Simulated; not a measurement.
Runs of the program on Al2O3. The structure is trigonal, space group R3m (No. 160). Conventional cell: a = 3.002 Å, b = 3.002 Å, c = 17.300 Å, α = 90.00°, β = 90.00°, γ = 120.00°. Al (site symmetry 3m) is surrounded by 5 O at 1.73 to 1.96 Å. Al (site symmetry 3m) is surrounded by 6 O at 1.96 to 1.98 Å. O (site symmetry 3m) has 4 Al at 1.96 Å as nearest neighbours. O (site symmetry 3m) is surrounded by 4 Al at 1.92 to 1.98 Å. O (site symmetry 3m) is surrounded by 3 Al at 1.73 Å. Measurements of this composition are mostly on another form, of space group No. 167.

| task | level | cell | k mesh | cutoff (eV) | smearing | level | run kind | gap on the mesh (eV) | pressure (GPa) | relaxed volume (Å³/atom) | largest force (eV/Å) |
| --- | --- | --- | --- | --- | --- | --- | --- | --- | --- | --- | --- |
| relaxation of cell and atoms | LDA | relaxed | 10 × 10 × 10 | 420 | fermi-dirac 0.05 eV | - | - | (a) | 0.0 | 8.84 | - |
| band structure | HSE06 | as given | 8 × 8 × 8 | 420 | fixed | hse06 | scf | 6.06 | - | - | 0.03 |
| band structure | PBE0 | as given | 8 × 8 × 8 | 420 | fixed | pbe0 | scf | 6.80 | - | - | 0.03 |
| band structure | LDA | as given | 10 × 10 × 10 | 420 | fixed | lda | scf | 4.22 | -3.9 | - | 0.02 |
| relaxation of cell and atoms | r2SCAN | relaxed | 10 × 10 × 10 | 500 | fermi-dirac 0.05 eV | - | - | (b) | 0.0 | 9.03 | 0.01 |
| relaxation of cell and atoms | PBEsol | relaxed | 10 × 10 × 10 | 420 | fermi-dirac 0.05 eV | - | - | 4.07 | 0.0 | 9.10 | - |
| band structure | PBEsol | as given | 10 × 10 × 10 | 420 | fixed | pbesol | scf | (c) | 2.5 | - | 0.06 |
| relaxation of cell and atoms | BLYP | relaxed | 10 × 10 × 10 | 420 | fermi-dirac 0.05 eV | - | - | 4.15 | 0.0 | 9.46 | - |

Alike in all rows: potentials or basis built-in PAW; no spin polarisation.

Problem. Estimate the missing entries.

Solution. (a) 4.36; (b) 5.06; (c) 4.17.

Caveats: the PAW data sets come from PBE, with cores solved anew for the run's functional, which leaves a small shift of forces and pressure; the plane-wave basis is chosen anew once the cell has moved, so the energies of steps on either side of that aren't comparable (some runs); the potentials were made for another functional, which shifts forces and pressure (some runs).

A k mesh can miss the band edges.

Not every run made on this cell is shown here.

Run times: 8 timed runs behind this (inputs of 5 atoms) took 3.6 to 70 s of wall time each (median 40 s), on 2 threads of various AMD EPYC and Arm Neoverse processors, plus one NVIDIA H100 GPU for 2 of the runs. For example: PBEsol band structure, 3.6 s on 2 threads; LDA band structure, 4.3 s on 2 threads; PBEsol cell relaxation, 35 s on 2 threads; BLYP cell relaxation, 45 s on 2 threads; PBE0 band structure, 67 s on one NVIDIA H100 GPU, with 2 threads; HSE06 band structure, 70 s on one NVIDIA H100 GPU, with 2 threads. Each time covers all that its run computed. The hosts were shared, so the times are rough. The program was a development build.
